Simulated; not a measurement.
**Density of states of YbRh$_{2}$**

Space group Fd-3m:1 (No. 227). a = 7.432 Å, b = 7.432 Å, c = 7.432 Å, α = 90.00°, β = 90.00°, γ = 90.00°
```json
{"atom": "Yb", "site": "8a", "symmetry": "-43m", "x": "0.5000", "y": "0.0000", "z": "0.5000"}
{"atom": "Rh", "site": "16d", "symmetry": ".-3m", "x": "0.1250", "y": "0.6250", "z": "0.1250"}
```

The runs use the primitive cell with vectors (0.000, 3.716, 3.716), (3.716, 0.000, 3.716), (3.716, 3.716, 0.000) Å, to which the k mesh refers.

The geometry is COD entry 1538210, unchecked; take it as a test cell.

Semilocal functionals without a Hubbard term describe localised f shells poorly; where the shell is localised, the real material differs.

Spin–orbit coupling is left out, though it moves levels of the heavy atoms by tenths of an eV or more.

These are results of DFT, PBE, all-electron LAPW, scalar-relativistic, not measurements.

Sampling and basis: a Γ-centred 7×7×7 k mesh, Fermi–Dirac smearing of 0.05 eV, basis error target 0.5 meV/atom, no spin polarisation.

(1) Which of the resolved shells contributes most within 0.3 eV of the Fermi level?

(2) Where is the centre of the filled Rh 4d states between -14 eV and the top of the filled states?

(3) Tabulate the density of states.

Results:

(1) Yb 4f, with 79 % of all states there; Rh 4d follows with 18 %.

(2) -2.33 eV from the Fermi level.

(3) States per eV and cell, averaged over 0.4 eV, from -6.6 to 6.8 eV, with energies (bin centres) from the Fermi level; empty bins are left out. The partial columns, the largest 4 alone, are projections on Löwdin-orthogonalised atomic shells (those that the program's projection atoms carry: the occupied ones and, for some elements, an empty d or f shell; other empty shells have no column), summed over atoms of an element. Weights on diffuse s and p shells depend on that basis and aren't pure angular character.
| E (eV) | total | Rh 4d | Yb 4f | Yb 5d | Rh 5s |
| --- | --- | --- | --- | --- | --- |
| -6.5 | 0.23 | 0.05 | 0.00 | 0.00 | 0.12 |
| -6.1 | 0.49 | 0.14 | 0.00 | 0.02 | 0.22 |
| -5.7 | 0.89 | 0.37 | 0.00 | 0.06 | 0.34 |
| -5.3 | 1.92 | 1.09 | 0.00 | 0.13 | 0.50 |
| -4.9 | 2.12 | 1.24 | 0.00 | 0.19 | 0.44 |
| -4.5 | 4.19 | 3.02 | 0.01 | 0.38 | 0.43 |
| -4.1 | 9.47 | 7.16 | 0.04 | 0.99 | 0.65 |
| -3.7 | 8.98 | 6.91 | 0.04 | 0.94 | 0.46 |
| -3.3 | 9.01 | 8.13 | 0.06 | 0.45 | 0.16 |
| -2.9 | 8.80 | 7.36 | 0.08 | 0.70 | 0.38 |
| -2.5 | 8.87 | 7.24 | 0.11 | 0.87 | 0.41 |
| -2.1 | 8.41 | 6.60 | 0.15 | 0.85 | 0.44 |
| -1.7 | 9.38 | 6.99 | 0.27 | 1.26 | 0.56 |
| -1.3 | 7.75 | 5.75 | 0.51 | 0.88 | 0.38 |
| -0.9 | 13.64 | 9.97 | 2.42 | 0.81 | 0.25 |
| -0.5 | 36.76 | 4.59 | 31.31 | 0.50 | 0.18 |
| -0.1 | 42.05 | 6.96 | 34.06 | 0.60 | 0.25 |
| 0.3 | 3.14 | 2.19 | 0.43 | 0.35 | 0.08 |
| 0.7 | 2.65 | 1.74 | 0.10 | 0.54 | 0.06 |
| 1.1 | 5.23 | 2.90 | 0.14 | 1.26 | 0.21 |
| 1.5 | 2.89 | 1.04 | 0.06 | 0.98 | 0.13 |
| 1.9 | 2.53 | 0.60 | 0.04 | 1.08 | 0.11 |
| 2.3 | 1.90 | 0.50 | 0.02 | 0.99 | 0.04 |
| 2.7 | 3.12 | 0.77 | 0.01 | 2.08 | 0.07 |
| 3.1 | 6.64 | 1.26 | 0.02 | 4.43 | 0.51 |
| 3.5 | 10.33 | 2.44 | 0.03 | 6.17 | 1.02 |
| 3.9 | 1.60 | 0.29 | 0.01 | 1.06 | 0.06 |
| 4.3 | 1.55 | 0.21 | 0.01 | 1.02 | 0.06 |
| 4.7 | 1.29 | 0.15 | 0.00 | 0.79 | 0.09 |
| 5.1 | 2.50 | 0.24 | 0.01 | 1.35 | 0.17 |
| 5.5 | 1.39 | 0.13 | 0.00 | 0.78 | 0.12 |
| 5.9 | 1.28 | 0.11 | 0.00 | 0.87 | 0.14 |
| 6.3 | 2.61 | 0.20 | 0.00 | 1.88 | 0.24 |
| 6.7 | 3.18 | 0.19 | 0.00 | 2.34 | 0.29 |

Cost: the run behind this (6 atoms in its input) needed 71 s of wall time on 2 threads (processor not recorded). The program was a development build.
